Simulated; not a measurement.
# H3BrO: the band gap up the ladder of functionals

An exercise on one series of results from a longer session: the logs are not shown, and one member is left open.

Program: an electronic-structure code. PAW datasets, plane waves. Computed at 0 K without zero-point motion; spin polarisation is off.

## Starting point

The cell was relaxed beforehand with r2SCAN+rVV10.

It is trigonal, R3m (No. 160); conventional cell a = 5.044 Å, c = 8.612 Å, 12.65 Å³ an atom. Near H stand 1 O at 1.01 Å; near Br stand 3 H at 2.09 Å; near O stand 3 H at 1.01 Å.

As a file:

```cif
data_structure
_symmetry_space_group_name_H-M 'P 1'
_symmetry_Int_Tables_number 1
_cell_length_a 4.0890
_cell_length_b 4.0890
_cell_length_c 4.0889
_cell_angle_alpha 103.848
_cell_angle_beta 103.848
_cell_angle_gamma 76.154
_cell_volume 63.24
loop_
_atom_site_label
_atom_site_type_symbol
_atom_site_fract_x
_atom_site_fract_y
_atom_site_fract_z
_atom_site_occupancy
H1 H 0.31454 0.31454 0.35307 1
H2 H 0.64269 0.31454 0.68124 1
H3 H 0.31454 0.64269 0.68124 1
Br1 Br 0.00641 0.00641 0.98935 1
O1 O 0.46324 0.46324 0.53254 1
```

Set-up of the first run:

The input, input.yaml:

```yaml
crystal:
  lattice:
    - [3.2155409668, -2.5217953328, 0.1448880325]
    - [3.2155409668, 2.5217953328, 0.1448880325]
    - [-1.4173376019, 0.0, 3.8354469698]
  atoms:
    - { symbol: H, position: [0.3145399558, 0.3145399558, 0.3530748895] }
    - { symbol: H, position: [0.6426907831, 0.3145384164, 0.6812437898] }
    - { symbol: H, position: [0.3145384164, 0.6426907831, 0.6812437898] }
    - { symbol: Br, position: [0.0064089639, 0.0064089639, 0.9893540452] }
    - { symbol: O, position: [0.4632398807, 0.4632398807, 0.5325424857] }
kpoints:
  mp_grid: { grid: [6, 6, 6] }
  band_path:
    path:
      - [[0.0, 0.0, 0.0], [0.4999999999984, 0.4999999999984, -0.4999999999984], [0.5000070274889, 0.3381437666532, -0.6618479789332]]
      - [[0.3381645020715, -0.3381488467603, -0.4999818179273], [9.686973119844e-06, -1.799603609145e-06, -0.4999895858102], [0.0, 0.0, 0.0], [1.819548561177e-05, -0.4190760184489, -0.4190546462387]]
      - [[0.4190857647802, -2.540053541813e-06, -0.5809148984302], [0.5000120222561, -2.33551949902e-06, -0.4999890498943], [0.0, 0.0, 0.0]]
    npoints: 10
hamiltonian:
  xc: pbe
scf:
  occupations: { method: fermi_dirac, width: 0.02 }
  n_extra_bands: 5
output:
  forces: true
  stress: true
  eigenvalues: true
```

Run with:

```
$ dft run input.yaml --threads 4 --pin off --max-ram 5529MiB --backend cpu --events-out ev --progress --plain --runs-dir out
```

Among the steps run: Band structure with PBE; r2SCAN at the same geometry; HSE06 at the same geometry; PBE+SOC at the same geometry; Single point with PBE0; LDA; DDH-PBE0; Single point with r2SCAN0.

One of the session's tables, all rows but one given; the rest of the session is left out.

| level | gap (eV) |
| --- | --- |
| PBE | ? |
| r2SCAN | 5.00 |
| HSE06 | 5.67 |
| PBE+SOC | 4.35 |
| PBE0 | 6.39 |
| LDA | 4.06 |
| DDH-PBE0 | 7.22 |
| r2SCAN0 | 6.69 |

**Question.** Estimate the row for PBE.

The run gave: gap (eV): 4.41. In the column «gap (eV)» it lies between PBE+SOC (4.35) and r2SCAN (5.00).

Meshes: PBE 6×6×6, r2SCAN 6×6×6, HSE06 4×4×4, PBE+SOC 6×6×6, PBE0 4×4×4, LDA 6×6×6, DDH-PBE0 4×4×4, r2SCAN0 4×4×4

Against HSE06, PBE is short by 1.26 eV, at 78 % of it, and r2SCAN 88 %. PBE0 lies 0.72 eV above HSE06, which differs from it by screening the long-range exchange.

Limits of these values: Warnings in the runs' records: near symmetry operations not taken, stress scf threshold loose, stress exchange threshold loose.

Cost: 8 timed runs behind this (inputs of 5 atoms) needed 2.9 to 44 s of wall time each (median 20 s), on 4 threads of Arm Neoverse V1. Of these: LDA single point, 2.9 s; PBE band structure, 3.2 s; r2SCAN single point, 5.6 s; PBE0 single point, 29 s; HSE06 single point, 31 s; r2SCAN0 single point, 44 s. Each time covers all that its run computed. The hosts were shared, and the program was a development build.
